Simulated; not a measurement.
# Cs: how the settings move a single-point run

Question: which choices in the input matter for Cs?

Method: reference: DFT, r2SCAN, all-electron LAPW, scalar-relativistic.

### 1 Starting point

The structure is monoclinic, space group C2/m (No. 12). Conventional cell: a = 6.038 Å, b = 8.676 Å, c = 5.110 Å, α = 90.00°, β = 120.26°, γ = 90.00°.

As a file:

```xyz
1
Lattice="3.0190 -4.3381 0.0000 3.0190 4.3381 0.0000 -2.5749 0.0000 4.4139" Properties=species:S:1:pos:R:3 pbc="T T T"
Cs   -1.2875    0.0000    2.2069
```

### 2 The reference run

The input, input.yaml:

```yaml
crystal:
  lattice:
    - [3.019011, -4.338132, 0.0]
    - [3.019011, 4.338132, 0.0]
    - [-2.574936, 0.0, 4.413887]
  atoms:
    - { symbol: Cs, position: [0.0, 0.0, 0.5] }
kpoints:
  mp_grid: { grid: [7, 7, 7] }
scf:
  occupations: { method: fermi_dirac, width: 0.08 }
hamiltonian:
  xc: r2scan
  pseudopotentials: { kind: all_electron, lapw: { basis_error: 0.001 } }
output:
  forces: true
  stress: true
  eigenvalues: true
```

Started as:

```console
> dft run input.yaml --threads 1 --pin off --max-ram 2048MiB --backend cpu --events-out ev --progress --plain --runs-dir out
```

### 3 Variant: preconditioner local_kerker, mixing.algorithm msr1, mixing.beta 0.9, mixing.ndim 4, scf.algorithm direct_min

input.yaml, as its differences from that of step 2:

```diff
@@ -11,2 +11,4 @@
   occupations: { method: fermi_dirac, width: 0.08 }
+  mixing: { preconditioner: local_kerker, algorithm: msr1, beta: 0.9, ndim: 4 }
+  algorithm: direct_min
 hamiltonian:
```

**Question.** What will these runs give? Wanted: for each run, ending; energy change; pressure; gap; force.

**Answer**, as computed:

```
                                                                                                            run     ending  energy change  pressure (GPa)  gap (eV)  force (eV/Å)  cycles   time
                                                                                                      reference  converged              0             0.1      0.00          0.00       9  5.2 s
1: preconditioner local_kerker, mixing.algorithm msr1, mixing.beta 0.9, mixing.ndim 4, scf.algorithm direct_min  converged   0.0 meV/atom             0.1      0.00          0.00       6  8.7 s
```

Residual by cycle in the longest SCF loop of each run; runs are numbered as in the table. The quantity is the density residual dr2, in eV.

```
cycle  reference    run 1
    1    0.00529  0.00529
    2    0.00378   5.6e-5
    3     0.0024   1.9e-5
    4     7.3e-4   1.7e-8
    5     6.2e-5  6.4e-10
    6     7.2e-6  3.8e-10
    7     8.0e-7        -
    8     2.1e-7        -
    9     1.7e-8        -
```

**Reading.** The changed mixing and solver doesn't alter the result here (within 0.5 meV/atom). Cost: 6 SCF cycles against 9, 8.7 s against 5.2 s.

Hardware used for the timed runs behind this: one thread of Arm Neoverse V2. The hosts were shared, and the program was a development build.
